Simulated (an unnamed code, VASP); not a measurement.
## Cross-check of Al36BN35 (B_N) between VASP and the unnamed code

Aim: how closely do two programs agree when they are given the same cell, functional and k mesh? Of the first pair: The structure shown is the start of the unnamed-code relaxation below; VASP solves that cell, so the two are compared at the walk's first step.

Main program and level: unnamed code; plane waves, with VASP 6.6.1 beside it; r2SCAN.

## (1) Set-up

The cell holds 72 atoms: 36 Al, 35 N and 1 B. Cell: a = 9.320 Å, b = 9.320 Å, c = 9.956 Å, α = 90.0°, β = 90.0°, γ = 120.0°. It derives from AlN (AlN (P6_3mc)). Nearest the centre at fractional (0.556, 0.444, 0.440): B72 at 0.05 Å, Al14 at 1.84 Å, Al18 at 1.88 Å, Al30 at 1.93 Å, Al17 at 1.94 Å, N67 at 3.03 Å, N52 at 3.04 Å, N53 at 3.04 Å.

As a file:

```cif
data_structure
_symmetry_space_group_name_H-M 'P 1'
_symmetry_Int_Tables_number 1
_cell_length_a 9.3196
_cell_length_b 9.3196
_cell_length_c 9.9565
_cell_angle_alpha 90.000
_cell_angle_beta 90.000
_cell_angle_gamma 120.000
_cell_volume 748.91
loop_
_atom_site_label
_atom_site_type_symbol
_atom_site_fract_x
_atom_site_fract_y
_atom_site_fract_z
_atom_site_occupancy
Al1 Al 0.22005 0.11409 0.24685 1
Al2 Al 0.11694 0.22369 0.50063 1
Al3 Al 0.22730 0.11369 0.74673 1
Al4 Al 0.11352 0.22513 0.00395 1
Al5 Al 0.21899 0.44103 0.24566 1
Al6 Al 0.10693 0.54958 0.49891 1
Al7 Al 0.21607 0.44140 0.75016 1
Al8 Al 0.10529 0.55404 0.00070 1
Al9 Al 0.21755 0.77664 0.25270 1
Al10 Al 0.11175 0.88558 0.50326 1
Al11 Al 0.22711 0.77696 0.74924 1
Al12 Al 0.11611 0.88837 0.99869 1
Al13 Al 0.56110 0.11345 0.24740 1
Al14 Al 0.44606 0.22776 0.49762 1
Al15 Al 0.55515 0.11422 0.74567 1
Al16 Al 0.43885 0.21717 0.99920 1
Al17 Al 0.55807 0.44854 0.24586 1
Al18 Al 0.44054 0.55201 0.49600 1
Al19 Al 0.55328 0.44823 0.75037 1
Al20 Al 0.43854 0.55357 0.99837 1
Al21 Al 0.56100 0.77877 0.25136 1
Al22 Al 0.44299 0.88547 0.50378 1
Al23 Al 0.55345 0.78164 0.75067 1
Al24 Al 0.44119 0.88306 0.00128 1
Al25 Al 0.88850 0.11161 0.25457 1
Al26 Al 0.77159 0.21907 0.49934 1
Al27 Al 0.89014 0.10864 0.75358 1
Al28 Al 0.77175 0.21844 0.99869 1
Al29 Al 0.89222 0.45057 0.25029 1
Al30 Al 0.78162 0.55551 0.50308 1
Al31 Al 0.89470 0.44586 0.74855 1
Al32 Al 0.77198 0.55341 0.00121 1
Al33 Al 0.88436 0.77915 0.24920 1
Al34 Al 0.77249 0.88750 0.49726 1
Al35 Al 0.88678 0.77448 0.74537 1
Al36 Al 0.77650 0.88432 0.99635 1
N37 N 0.21907 0.10627 0.44346 1
N38 N 0.11576 0.22770 0.19191 1
N39 N 0.22371 0.10714 0.94248 1
N40 N 0.10848 0.21624 0.69166 1
N41 N 0.21642 0.44156 0.44215 1
N42 N 0.10731 0.55420 0.19433 1
N43 N 0.21861 0.43846 0.94156 1
N44 N 0.10516 0.55177 0.69157 1
N45 N 0.22358 0.78086 0.43605 1
N46 N 0.11522 0.89431 0.19244 1
N47 N 0.21867 0.77951 0.94288 1
N48 N 0.11141 0.88382 0.69156 1
N49 N 0.55676 0.11657 0.43850 1
N50 N 0.45048 0.22582 0.19140 1
N51 N 0.55680 0.10687 0.93853 1
N52 N 0.44813 0.22835 0.68994 1
N53 N 0.44208 0.55523 0.19497 1
N54 N 0.55397 0.43853 0.93963 1
N55 N 0.44406 0.55290 0.69485 1
N56 N 0.55322 0.77998 0.44381 1
N57 N 0.43838 0.88537 0.18946 1
N58 N 0.55551 0.78210 0.93745 1
N59 N 0.44854 0.88980 0.68678 1
N60 N 0.89089 0.11670 0.44244 1
N61 N 0.77880 0.22788 0.19154 1
N62 N 0.89160 0.11688 0.94223 1
N63 N 0.78371 0.22610 0.68923 1
N64 N 0.88481 0.44466 0.43727 1
N65 N 0.78112 0.55314 0.19221 1
N66 N 0.88964 0.44710 0.94491 1
N67 N 0.77205 0.55187 0.68865 1
N68 N 0.88633 0.77692 0.44495 1
N69 N 0.77640 0.88440 0.19376 1
N70 N 0.88428 0.77193 0.94092 1
N71 N 0.78316 0.89391 0.69159 1
B72 B 0.55798 0.44652 0.44495 1
```

## (2) the unnamed code: relaxation, r2SCAN

The unnamed code runs on its PAW soft_1 files.

The two programs are compared at the cell with which this relaxation starts, whose forces are those of its first step.

input.yaml

```yaml
crystal:
  lattice:
    - [9.31956554, 9.0e-08, 0.0]
    - [-4.65978284, 8.07098046, 0.0]
    - [0.0, 0.0, 9.95647772]
  atoms:
    - { symbol: Al, position: [0.22222222, 0.11111111, 0.24960167] }
    - { symbol: Al, position: [0.11111111, 0.22222222, 0.49960167] }
    - { symbol: "N", position: [0.22222222, 0.11111111, 0.44039833] }
    - { symbol: "N", position: [0.11111111, 0.22222222, 0.19039833] }
    - { symbol: Al, position: [0.22222222, 0.11111111, 0.74960167] }
    - { symbol: Al, position: [0.11111111, 0.22222222, 0.99960167] }
    - { symbol: "N", position: [0.22222222, 0.11111111, 0.94039833] }
    - { symbol: "N", position: [0.11111111, 0.22222222, 0.69039833] }
    - { symbol: Al, position: [0.22222222, 0.44444444, 0.24960167] }
    - { symbol: Al, position: [0.11111111, 0.55555556, 0.49960167] }
    - { symbol: "N", position: [0.22222222, 0.44444444, 0.44039833] }
    - { symbol: "N", position: [0.11111111, 0.55555556, 0.19039833] }
    - { symbol: Al, position: [0.22222222, 0.44444444, 0.74960167] }
    - { symbol: Al, position: [0.11111111, 0.55555556, 0.99960167] }
    - { symbol: "N", position: [0.22222222, 0.44444444, 0.94039833] }
    - { symbol: "N", position: [0.11111111, 0.55555556, 0.69039833] }
    - { symbol: Al, position: [0.22222222, 0.77777778, 0.24960167] }
    - { symbol: Al, position: [0.11111111, 0.88888889, 0.49960167] }
    - { symbol: "N", position: [0.22222222, 0.77777778, 0.44039833] }
    - { symbol: "N", position: [0.11111111, 0.88888889, 0.19039833] }
    - { symbol: Al, position: [0.22222222, 0.77777778, 0.74960167] }
    - { symbol: Al, position: [0.11111111, 0.88888889, 0.99960167] }
    - { symbol: "N", position: [0.22222222, 0.77777778, 0.94039833] }
    - { symbol: "N", position: [0.11111111, 0.88888889, 0.69039833] }
    - { symbol: Al, position: [0.55555556, 0.11111111, 0.24960167] }
    - { symbol: Al, position: [0.44444444, 0.22222222, 0.49960167] }
    - { symbol: "N", position: [0.55555556, 0.11111111, 0.44039833] }
    - { symbol: "N", position: [0.44444444, 0.22222222, 0.19039833] }
    - { symbol: Al, position: [0.55555556, 0.11111111, 0.74960167] }
    - { symbol: Al, position: [0.44444444, 0.22222222, 0.99960167] }
    - { symbol: "N", position: [0.55555556, 0.11111111, 0.94039833] }
    - { symbol: "N", position: [0.44444444, 0.22222222, 0.69039833] }
    - { symbol: Al, position: [0.55555556, 0.44444444, 0.24960167] }
    - { symbol: Al, position: [0.44444444, 0.55555556, 0.49960167] }
    - { symbol: B, position: [0.55555556, 0.44444444, 0.44039833] }
    - { symbol: "N", position: [0.44444444, 0.55555556, 0.19039833] }
    - { symbol: Al, position: [0.55555556, 0.44444444, 0.74960167] }
    - { symbol: Al, position: [0.44444444, 0.55555556, 0.99960167] }
    - { symbol: "N", position: [0.55555556, 0.44444444, 0.94039833] }
    - { symbol: "N", position: [0.44444444, 0.55555556, 0.69039833] }
    - { symbol: Al, position: [0.55555556, 0.77777778, 0.24960167] }
    - { symbol: Al, position: [0.44444444, 0.88888889, 0.49960167] }
    - { symbol: "N", position: [0.55555556, 0.77777778, 0.44039833] }
    - { symbol: "N", position: [0.44444444, 0.88888889, 0.19039833] }
    - { symbol: Al, position: [0.55555556, 0.77777778, 0.74960167] }
    - { symbol: Al, position: [0.44444444, 0.88888889, 0.99960167] }
    - { symbol: "N", position: [0.55555556, 0.77777778, 0.94039833] }
    - { symbol: "N", position: [0.44444444, 0.88888889, 0.69039833] }
    - { symbol: Al, position: [0.88888889, 0.11111111, 0.24960167] }
    - { symbol: Al, position: [0.77777778, 0.22222222, 0.49960167] }
    - { symbol: "N", position: [0.88888889, 0.11111111, 0.44039833] }
    - { symbol: "N", position: [0.77777778, 0.22222222, 0.19039833] }
    - { symbol: Al, position: [0.88888889, 0.11111111, 0.74960167] }
    - { symbol: Al, position: [0.77777778, 0.22222222, 0.99960167] }
    - { symbol: "N", position: [0.88888889, 0.11111111, 0.94039833] }
    - { symbol: "N", position: [0.77777778, 0.22222222, 0.69039833] }
    - { symbol: Al, position: [0.88888889, 0.44444444, 0.24960167] }
    - { symbol: Al, position: [0.77777778, 0.55555556, 0.49960167] }
    - { symbol: "N", position: [0.88888889, 0.44444444, 0.44039833] }
    - { symbol: "N", position: [0.77777778, 0.55555556, 0.19039833] }
    - { symbol: Al, position: [0.88888889, 0.44444444, 0.74960167] }
    - { symbol: Al, position: [0.77777778, 0.55555556, 0.99960167] }
    - { symbol: "N", position: [0.88888889, 0.44444444, 0.94039833] }
    - { symbol: "N", position: [0.77777778, 0.55555556, 0.69039833] }
    - { symbol: Al, position: [0.88888889, 0.77777778, 0.24960167] }
    - { symbol: Al, position: [0.77777778, 0.88888889, 0.49960167] }
    - { symbol: "N", position: [0.88888889, 0.77777778, 0.44039833] }
    - { symbol: "N", position: [0.77777778, 0.88888889, 0.19039833] }
    - { symbol: Al, position: [0.88888889, 0.77777778, 0.74960167] }
    - { symbol: Al, position: [0.77777778, 0.88888889, 0.99960167] }
    - { symbol: "N", position: [0.88888889, 0.77777778, 0.94039833] }
    - { symbol: "N", position: [0.77777778, 0.88888889, 0.69039833] }
  host:
    repeats: [3, 3, 2]
    atoms:
      - { symbol: Al, position: [0.66666667, 0.33333333, 0.49920333] }
      - { symbol: Al, position: [0.33333333, 0.66666667, 0.99920333] }
      - { symbol: "N", position: [0.66666667, 0.33333333, 0.88079667] }
      - { symbol: "N", position: [0.33333333, 0.66666667, 0.38079667] }
basis:
  ecutwfc: 500
  xc_grid: 2
hamiltonian:
  xc: r2scan
  pseudopotentials: { kind: paw, paw: { folder: soft_1 } }
kpoints:
  mp_grid: { grid: [1, 1, 1], shift: [0.25, 0.25, 0.25] }
magnetization:
  spin_polarized: true
  initial_magnetization: 2
  spin_locking: { lock_magnetization: hard }
scf:
  occupations: { method: fixed }
  max_iter: 80
output:
  forces: true
  charged_corrections:
    epsilon: [4.49, 4.49, 4.72]
    static_epsilon: [8.15, 8.15, 9.65]
    defect_position: [0.555556, 0.444444, 0.440398]
relax:
  f_tol: 0.02
  max_steps: 80
  random_displacement: { amplitude: 0.05, seed: 7906 }
checkpoint:
  write: "../q0_M2.relax.run"
  compress: false
  write_wavefunctions: true
  write_every: 100000
```

Launch:

```sh
> dft run input.yaml --threads 4 --pin off --max-ram 7536MiB --backend cpu --events-out ev --progress --plain --runs-dir out
```

Numbers of over 12 decimals in the logs are rounded to 6 here.

The log of the run:

```text
Warning: This run holds its total moment fixed (magnetization.spin_locking.lock_magnetization: hard) and mixes its density by anderson or broyden (scf.mixing.algorithm, typed or taken by auto). Slabs with a fixed moment have converged under broyden above another state at the same moment, at the default mixing steps and at smaller ones, and under scf.lower_state_search: standard, light or off a state that such a mixer [...]
Engine: dft, aarch64-unknown-linux-gnu
Pseudopotentials: kind: paw
Pseudopotential: Al, paw, valence charge 3, recommended cutoff 500 eV (meta_gga), soft_1/Al.paw
Pseudopotential: N, paw, valence charge 5, recommended cutoff 500 eV (meta_gga), soft_1/N.paw
Pseudopotential: B, paw, valence charge 3, recommended cutoff 500 eV (meta_gga), soft_1/B.paw
Functional definition: r2SCAN
  parameter k0 = 0.174
  parameter k1 = 0.065
  parameter a1 = 4.9479
  exchange = r2scan_x(k0 = k0, k1 = k1, a1 = a1)
  correlation = r2scan_c
Crystal: 72 atoms, lattice volume = 748.907 Å³
Basis set: ecut = 500 eV, 18913 PW (Γ), exchange–correlation on 144×144×150 points (8 copies of the dense FFT grid, shifted against one another)
Bands: 216, of which v1, the nominal top of the filled ones, is band 143 counted from 1 (142 counted from 0)
Symmetry: 1 space group operations
k-points: 1
Non-local potential: Al, projectors of the file, l = 0: 2, l = 1: 2, l = 2: 1
Non-local potential: N, projectors of the file, l = 0: 2, l = 1: 2, l = 2: 1
Non-local potential: B, projectors of the file, l = 0: 2, l = 1: 2, l = 2: 1
PAW form: soft (Blöchl's): semilocal exchange-correlation on the pseudo side does not see the compensation charge
PAW frozen core: Al, regenerated for the run's functional (the file was generated under x = pbe(κ = 0.804, μ = 0.219515), c = pbe(β = 0.066725))
PAW frozen core: N, regenerated for the run's functional (the file was generated under x = pbe(κ = 0.804, μ = 0.219515), c = pbe(β = 0.066725))
PAW frozen core: B, regenerated for the run's functional (the file was generated under x = pbe(κ = 0.804, μ = 0.219515), c = pbe(β = 0.066725))
PAW one-centre angular grid: Al, 302 points (default); XC on 160 Gauss nodes
PAW one-centre angular grid: N, 302 points (default); XC on 160 Gauss nodes
PAW one-centre angular grid: B, 302 points (default); XC on 223 of its mesh's 2233 points in the sphere
Initial density: superposition of atomic densities (chi_scale 0.1, normalization cell, long waves kept (reshape's long-wave potential 0.22 eV rms))
Starting moments: Σ|m| = 2 μB on 72 of 72 sites
Initial wavefunctions: pseudopotential atomic-orbital guess
Functional: x = r2scan, c = r2scan; τ floored in thin density (d = 2e-4 eV/Å³)
SCF iter   1: F=—  HF=-33224.118142 eV  |F-HF|=—  |Δ(HF+E_count)|=         —  Δρ=6.74e-2 (↑6.74e-2 ↓6.53e-2)  dr2=1.68e2  dr2_τ=4.71e0  dr2_m=2.22e-1  M=2.000 μB ∫|m|=2.003 μB  β_m=1.20  ethr=3.10e-3  ⟨swp⟩=5.0  Hψ=1366  notcnv=0  defer=134
preconditioner: auto → Resta (q_TF=auto, 2.324 Å⁻¹)  ε∞=3.3  [insulator: Δε(μ)=0.043 eV  Ē_g=15.024 eV  n_scr=144 (ndim 8)  ℏωp=22.9 eV  f_vac=0.000  ε∞_Penn≈3.3]
spin=Collinear: Resta preconditioning applied to the charge; magnetization (m = ρ↑ − ρ↓) channel mixes plain (no charge-response kernel on spin).
SCF iter   2: F=—  HF=-33191.890855 eV  |F-HF|=—  |Δ(HF+E_count)|=    3.22e1  Δρ=3.52e-2 (↑3.50e-2 ↓3.52e-2)  dr2=4.65e1  dr2_τ=3.47e-1  dr2_m=5.26e-2  M=2.000 μB ∫|m|=2.262 μB  β_m=1.20  ethr=3.10e-3  ⟨swp⟩=3.0  Hψ=747  notcnv=0  defer=141  κ⁻¹=1.0e0(r=1)
SCF iter   3: F=—  HF=-33186.976078 eV  |F-HF|=—  |Δ(HF+E_count)|=    4.91e0  Δρ=1.76e-2 (↑1.74e-2 ↓1.76e-2)  dr2=5.80e0  dr2_τ=6.49e-2  dr2_m=2.85e-2  M=2.000 μB ∫|m|=2.310 μB  β_m=1.20  ethr=3.10e-3  ⟨swp⟩=3.0  Hψ=901  notcnv=0  defer=139  κ⁻¹=6.3e-2(r=2)
SCF iter   4: F=—  HF=-33187.664205 eV  |F-HF|=—  |Δ(HF+E_count)|=   6.88e-1  Δρ=1.18e-2 (↑1.18e-2 ↓1.17e-2)  dr2=2.09e0  dr2_τ=3.05e-2  dr2_m=1.00e-3  M=2.000 μB ∫|m|=2.225 μB  β_m=1.20  ethr=2.03e-3  ⟨swp⟩=2.0  Hψ=595  notcnv=0  defer=142  κ⁻¹=6.8e-3(r=3)
SCF iter   5: F=—  HF=-33187.827974 eV  |F-HF|=—  |Δ(HF+E_count)|=   1.64e-1  Δρ=2.03e-3 (↑1.68e-3 ↓2.03e-3)  dr2=8.37e-2  dr2_τ=1.41e-3  dr2_m=2.63e-3  M=2.000 μB ∫|m|=2.176 μB  β_m=1.20  ethr=7.30e-4  ⟨swp⟩=2.0  Hψ=592  notcnv=0  defer=140  κ⁻¹=7.5e-4(r=4)
[...]
k-point 0 ↓: bands = [... 139 lower, 6.5017, 6.6064, 8.2392, 9.4706, 9.5217, 12.7934, 12.8768, 13.0779, ... 69 higher]
--- Relaxed structure (9 steps of the walk, 7 accepted, 0 SCFs on fresh bases) ---
  F+E_penalty+E_count = -33190.72845010 eV   max|allowed force component| = 1.391e-2 eV/Å
  atoms:
    - { symbol: Al, position: [0.223538, 0.112478, 0.250707] }
    - { symbol: Al, position: [0.108392, 0.220516, 0.500071] }
    - { symbol: N, position: [0.213812, 0.104789, 0.440818] }
    - { symbol: N, position: [0.110925, 0.222077, 0.192046] }
    - { symbol: Al, position: [0.217978, 0.108507, 0.753361] }
    - { symbol: Al, position: [0.109932, 0.221737, 1.001796] }
    - { symbol: N, position: [0.220280, 0.110855, 0.942431] }
    - { symbol: N, position: [0.109815, 0.221093, 0.691095] }
    - { symbol: Al, position: [0.223499, 0.444647, 0.249992] }
    - { symbol: Al, position: [0.110394, 0.555540, 0.500542] }
    - { symbol: N, position: [0.216202, 0.443066, 0.440463] }
    - { symbol: N, position: [0.113117, 0.556071, 0.190462] }
    - { symbol: Al, position: [0.218670, 0.442379, 0.752410] }
    - { symbol: Al, position: [0.111228, 0.555702, 1.000534] }
    - { symbol: N, position: [0.220639, 0.443480, 0.941664] }
    - { symbol: N, position: [0.110599, 0.555011, 0.690900] }
    - { symbol: Al, position: [0.222623, 0.778096, 0.250381] }
    - { symbol: Al, position: [0.110267, 0.887883, 0.500804] }
    - { symbol: N, position: [0.221315, 0.777347, 0.441448] }
    - { symbol: N, position: [0.113377, 0.890197, 0.190436] }
    - { symbol: Al, position: [0.221516, 0.777165, 0.751025] }
    - { symbol: Al, position: [0.111218, 0.888835, 1.000800] }
    - { symbol: N, position: [0.222231, 0.777991, 0.941252] }
    - { symbol: N, position: [0.110340, 0.887610, 0.691300] }
    - { symbol: Al, position: [0.555009, 0.112371, 0.251107] }
    - { symbol: Al, position: [0.428152, 0.205571, 0.509414] }
    - { symbol: N, position: [0.551722, 0.109127, 0.442069] }
    - { symbol: N, position: [0.445357, 0.222837, 0.187845] }
    - { symbol: Al, position: [0.554997, 0.108800, 0.752447] }
    - { symbol: Al, position: [0.444192, 0.221874, 0.997068] }
    - { symbol: N, position: [0.555819, 0.110394, 0.942004] }
    - { symbol: N, position: [0.439708, 0.215202, 0.698085] }
    - { symbol: Al, position: [0.564434, 0.450307, 0.234326] }
    - { symbol: Al, position: [0.431523, 0.557139, 0.507466] }
    - { symbol: B, position: [0.553988, 0.440148, 0.442021] }
    - { symbol: N, position: [0.445029, 0.556634, 0.187293] }
    - { symbol: Al, position: [0.554065, 0.442724, 0.745116] }
    - { symbol: Al, position: [0.444230, 0.555883, 0.996796] }
    - { symbol: N, position: [0.556298, 0.445148, 0.938494] }
    - { symbol: N, position: [0.441176, 0.556196, 0.695814] }
    - { symbol: Al, position: [0.555346, 0.777062, 0.250709] }
    - { symbol: Al, position: [0.443143, 0.888114, 0.500967] }
    - { symbol: N, position: [0.552631, 0.776796, 0.441663] }
    - { symbol: N, position: [0.445180, 0.889331, 0.192106] }
    - { symbol: Al, position: [0.555454, 0.778873, 0.751816] }
    - { symbol: Al, position: [0.444348, 0.888836, 1.001880] }
    - { symbol: N, position: [0.555815, 0.779155, 0.941426] }
    - { symbol: N, position: [0.443548, 0.887687, 0.691340] }
[...]
- { symbol: N, position: [0.885427, 0.110452, 0.441515] }
[...]
- { symbol: Al, position: [0.890746, 0.445554, 0.248664] }
    - { symbol: Al, position: [0.793956, 0.565875, 0.498131] }
    - { symbol: N, position: [0.892158, 0.444792, 0.439307] }
    - { symbol: N, position: [0.786733, 0.560255, 0.182680] }
    - { symbol: Al, position: [0.888434, 0.443208, 0.749604] }
    - { symbol: Al, position: [0.780669, 0.557143, 0.994401] }
    - { symbol: N, position: [0.889616, 0.443667, 0.939202] }
    - { symbol: N, position: [0.779508, 0.556338, 0.690301] }
    - { symbol: Al, position: [0.891173, 0.779567, 0.248858] }
    - { symbol: Al, position: [0.776227, 0.887540, 0.499716] }
    - { symbol: N, position: [0.893538, 0.783814, 0.439121] }
    - { symbol: N, position: [0.777973, 0.888866, 0.191329] }
    - { symbol: Al, position: [0.888397, 0.778578, 0.749899] }
    - { symbol: Al, position: [0.777782, 0.889235, 1.000715] }
    - { symbol: N, position: [0.889636, 0.780049, 0.939340] }
    - { symbol: N, position: [0.776655, 0.888126, 0.690450] }
```

It took 8.1 min on 4 threads of Arm Neoverse N1, shared host; peak memory 2.7 GiB.

[end of part 1 of 2]

[Lines on the potential files, build, host, timing and source positions are cut from VASP's logs without a mark.]

[Logs are printed without paths, hosts, clocks, repeated set-up lines and the standing remarks that a program may print on its own settings, such as how far it seeks lower states.]

[Hosts, paths, dates, database ids (printed as entryN), source tags and the programs' standing remarks are cut or masked in the printed files.]

[VASP runs that did not converge can be left out without a line of their own.]
